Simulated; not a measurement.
**Ag3Sb: no result**

Ag3Sb is taken as a measured crystal structure (space group Pmm2), 4 atoms in the cell. Source: COD entry 1011092; it may be a high-temperature, high-pressure or metastable form.

Theory: development build ahead of 0.2.0, DFT, r2SCAN, PAW, plane waves, scalar-relativistic.

```yaml
crystal:
  lattice:
    - [2.99, 0.0, 0.0]
    - [0.0, 4.82, 0.0]
    - [0.0, 0.0, 5.225]
  atoms:
    - { symbol: Sb, position: [0.0, 0.0, 0.0] }
    - { symbol: Ag, position: [0.5, 0.0, 0.5] }
    - { symbol: Ag, position: [0.0, 0.5, 0.35] }
    - { symbol: Ag, position: [0.5, 0.5, 0.83] }
hamiltonian:
  xc: r2scan
  pseudopotentials: { kind: paw }
basis:
  ecutwfc: 500
kpoints:
  mp_grid: { grid: [9, 6, 5] }
scf:
  occupations: { method: fermi_dirac, width: 0.1 }
  lower_state_search: "off"
  max_iter: 5
output:
  forces: true
  stress: true
```

The starting density is a sum of atomic densities corrected by a trained network, so it is already close to self-consistency.

Launched as:
```sh
dft run input.yaml --threads 2 --pin off --max-ram 5120MiB --backend cpu --events-out ev --progress --plain --runs-dir out
```

It took 9 s on 2 threads of Intel(R) Xeon(R) Platinum 8488C (Sapphire Rapids), with other jobs on the host, peak memory 0.56 GiB.

```
SCF iter   1: F=-29310.350426 eV  HF=-29310.402996 eV  |F-HF|=5.26e-2  |Δ(HF+E_count)|=         —  Δρ=1.05e-2  dr2=9.24e-2  dr2_τ=2.36e-3  ethr=1.77e-3  ⟨swp⟩=6.0  Hψ=8972  notcnv=0
preconditioner: auto → Kerker (q_TF=auto, 2.708 Å⁻¹)  [metal: Δε(μ)=0.105 eV  Ē_g=9.014 eV  σ=0.100 eV  W_gap=0.26  n_scr=22 (ndim 8)  ℏωp=26.4 eV  f_vac=0.000  D(μ)=0.91/eV (n_scr^D=4)]
SCF iter   2: F=-29310.388900 eV  HF=-29310.397757 eV  |F-HF|=8.86e-3  |Δ(HF+E_count)|=   5.24e-3  Δρ=5.19e-3  dr2=1.99e-2  dr2_τ=1.55e-3  ethr=1.28e-4  ⟨swp⟩=2.1  Hψ=4173  notcnv=0
SCF iter   3: F=-29310.396260 eV  HF=-29310.397005 eV  |F-HF|=7.44e-4  |Δ(HF+E_count)|=   7.52e-4  Δρ=1.84e-3  dr2=2.83e-3  dr2_τ=8.24e-5  ethr=2.76e-5  ⟨swp⟩=1.3  Hψ=5376  notcnv=0
SCF iter   4: F=-29310.397251 eV  HF=-29310.397223 eV  |F-HF|=2.80e-5  |Δ(HF+E_count)|=   2.18e-4  Δρ=5.28e-4  dr2=2.14e-4  dr2_τ=7.38e-6  ethr=3.92e-6  ⟨swp⟩=1.0  Hψ=6301  notcnv=0
SCF iter   5: F=-29310.397304 eV  HF=-29310.397308 eV  |F-HF|=3.51e-6  |Δ(HF+E_count)|=   8.50e-5  Δρ=1.76e-4  dr2=2.74e-5  dr2_τ=1.11e-6  ethr=2.97e-7  ⟨swp⟩=1.0  Hψ=6303  notcnv=0
did not converge after 5 iterations: dr2 = 2.74e-5 (threshold 1.00e-7), under the density mixer `msr1`, which `scf.mixing.algorithm: auto` chose by the deck's other keys (type `scf.mixing.algorithm: msr1` to keep it) [...]
```

**Question.** What is the cause, and what cures it?

**Answer.** The run is cut off after 5 iterations, too early to settle (residual 9.2e-02 eV at the start, 2.7e-05 eV at the end). The setting at fault is “iteration limit 5”: with the default settings (MSR1 mixing, preconditioner Kerker) the same cell converges in 8 iterations, with no gap on the k-mesh. The iteration limit is simply too low. Changes that cure it: iteration limit raised to 200 (8 iterations).
